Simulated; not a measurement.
**HfS$_{2}$: Ta on a Hf site**

Method: DFT PBE+D3(BJ), scalar-relativistic, plane waves, PAW. Run with 420 eV cutoff, 2×2×2 k-mesh, shifted by half a step, Gaussian smearing of 0.01 eV, collinear spin in charge 0 alone.

Host crystal, relaxed:

```cif
data_structure
_symmetry_space_group_name_H-M 'P 1'
_symmetry_Int_Tables_number 1
_cell_length_a 3.6059
_cell_length_b 3.6059
_cell_length_c 5.7704
_cell_angle_alpha 90.000
_cell_angle_beta 90.000
_cell_angle_gamma 120.000
_cell_volume 64.98
loop_
_atom_site_label
_atom_site_type_symbol
_atom_site_fract_x
_atom_site_fract_y
_atom_site_fract_z
_atom_site_occupancy
Hf1 Hf 0.00000 0.00000 0.00000 1
S1 S 0.66667 0.33333 0.74761 1
S2 S 0.33333 0.66667 0.25239 1
```

Supercell of 27 atoms, rows in host cell vectors: 1 2 -1; 1 -1 -1; -2 -1 -1. Atoms relax at the host's cell from a start displaced at random by 0.05 Å near the defect, so other minima may exist. The cell is small, so energies carry finite-size errors of tenths of an eV. The host's Kohn–Sham gap is 0.85 eV. Atoms are taken from and returned to the elements' standard states. Charged cells are corrected for image charges with the computed static dielectric tensor (mean 30.3) and aligned with the host's potential at far atoms (alignment terms reach 0.19 eV). No band-filling term is added, and the Fermi level counts from the host's valence band top.

Spin-orbit coupling is left out, which matters for the bands and energies of heavy elements.

Defect: Ta on a Hf site set at (0.000, 0.000, 0.000) of the host cell. Before relaxation its nearest neighbours are 6 S at 2.54 Å.

```json
{"charge": "+1", "E_f at the valence band top (eV)": "1.40", "over the neutral state (eV)": "-0.65", "moment (μB)": "0.00", "largest move (Å)": "0.08", "atoms near the site": "1 S at 2.46 Å, 5 S at 2.47 Å"}
{"charge": "0", "E_f at the valence band top (eV)": "2.05", "over the neutral state (eV)": "0.00", "moment (μB)": "1.00", "largest move (Å)": "0.07", "atoms near the site": "6 S at 2.48 Å"}
{"charge": "-1", "E_f at the valence band top (eV)": "2.96", "over the neutral state (eV)": "0.91", "moment (μB)": "0.00", "largest move (Å)": "0.07", "atoms near the site": "6 S at 2.49 Å"}
```

Among the charges computed the stable one is +1 at the valence band top, changing to 0 at 0.65 eV. In charge -1 the extra carrier would gain by moving to a band edge of the host, so it isn't bound in the gap.

Wall time of the runs with 27 atoms in the input, where recorded: PBE+D3(BJ) single point, 6.6 s on 4 threads of Arm Neoverse V2; PBE+D3(BJ) relaxation (3 runs), 89 s to 4.6 min each on 4 threads of AMD EPYC 7R43 (Zen 3). Launch command: `dft run input.yaml --threads 4 --pin off --max-ram 10240MiB --backend cpu --events-out ev --progress --plain --runs-dir out`. This isn't a like-for-like benchmark. The machines were shared, and the program was a development build.
